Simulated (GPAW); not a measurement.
Crystal: CaO.

```
Ca O
1.0
     0.00000    2.40356    2.40356
     2.40356    0.00000    2.40356
     2.40356    2.40356    0.00000
Ca O
1 1
Direct
  0.00000 0.00000 0.00000
  0.50000 0.50000 0.50000
```

The cell is a database's computed one.

```yaml
Program: GPAW 26.7.0
Task: relaxation of cell and atoms
Functional: RPBE
Dispersion: D3(BJ)
Potentials_or_basis: the program's PAW data sets (release 1.2.1) made for this functional
Cutoff: 800 eV
Basis: pw
k_mesh: 10 × 10 × 10
Occupations: fermi-dirac, width 0.05 eV
Spin: no spin polarisation
```

At the start: pressure -16.8 GPa; volume 13.89 Å³/atom.

How do energy, volume and symmetry change on relaxing?

Over 5 steps the energy falls by 107.3 meV/atom and the volume is 12.07 Å³/atom (-13.1 %); space group Fm-3m (No. 225, to 0.05 Å).

The path:
```csv
step,energy change (eV),largest force (eV/Å),pressure (GPa),volume (Å³)
1,0.0000,0.0000,-16.81,27.77
2,-0.0819,0.0000,-14.02,26.92
3,-0.2079,0.0000,3.85,23.60
4,-0.2144,0.0000,-0.51,24.21
5,-0.2145,0.0000,-0.01,24.14
```

Final structure:
```yaml
crystal:
  lattice:
    - [0.00000, 2.29381, 2.29381]
    - [2.29381, 0.00000, 2.29381]
    - [2.29381, 2.29381, 0.00000]
  atoms:
    - { symbol: Ca, position: [0.00000, 0.00000, 0.00000] }
    - { symbol: O, position: [0.50000, 0.50000, 0.50000] }
```

Caveat: the real-space grid changes only in steps as the cell moves.

The RPBE+D3(BJ) cell relaxation behind this (2 atoms in its input) took 1.8 min (wall time) on one thread of Arm Neoverse V1. The host was shared, so the time is rough.
